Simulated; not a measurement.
Crystal: YbSe.

```
Yb Se
1.0
     0.00000    2.93350    2.93350
     2.93350    0.00000    2.93350
     2.93350    2.93350    0.00000
Yb Se
1 1
Direct
  0.00000 0.00000 0.00000
  0.50000 0.50000 0.50000
```

Base run:

| Item | Value |
| --- | --- |
| Program | unnamed code |
| Functional | PBEsol |
| Potentials or basis | built-in PAW |
| Cutoff | 420 eV (not typed: the program's choice for these potentials) |
| k mesh | 8 × 8 × 8 |
| Occupations | fermi-dirac, width 0.05 eV |
| Spin | collinear spin, ferromagnetic start |
| Starting moments | [1.0, 0.0] μB |
| Hubbard terms | Yb f U = 2 eV |

Its results: band gap on the k mesh none (metal or under the smearing width); pressure -2.2 GPa; net moment 0.00 μB per cell.

**Question.** The run is repeated on the same cell with these changes: hubbard terms from Yb f U = 2 eV to Yb f U = 3 eV. What comes out?

**Answer.** Band gap on the k mesh 0.10 eV, indirect (least direct gap 0.35 eV); pressure -1.6 GPa; net moment 0.00 μB per cell.

Caveats: the magnetic or orbital state may not be the lowest; spin-orbit coupling is left out, which moves the levels of the heavy elements; the PAW data sets come from PBE, with cores solved anew for the run's functional, which leaves a small shift of forces and pressure.

A k mesh can miss the band edges.

Cost: two timed runs behind this (inputs of 2 atoms) took 28 s of wall time each, on 2 threads of Arm Neoverse V2. Launch command: `dft run input.yaml --threads 2 --pin off --max-ram 5632MiB --backend cpu --events-out ev --progress --plain --runs-dir out`. The hosts were shared, so the times are rough. The program was a development build.
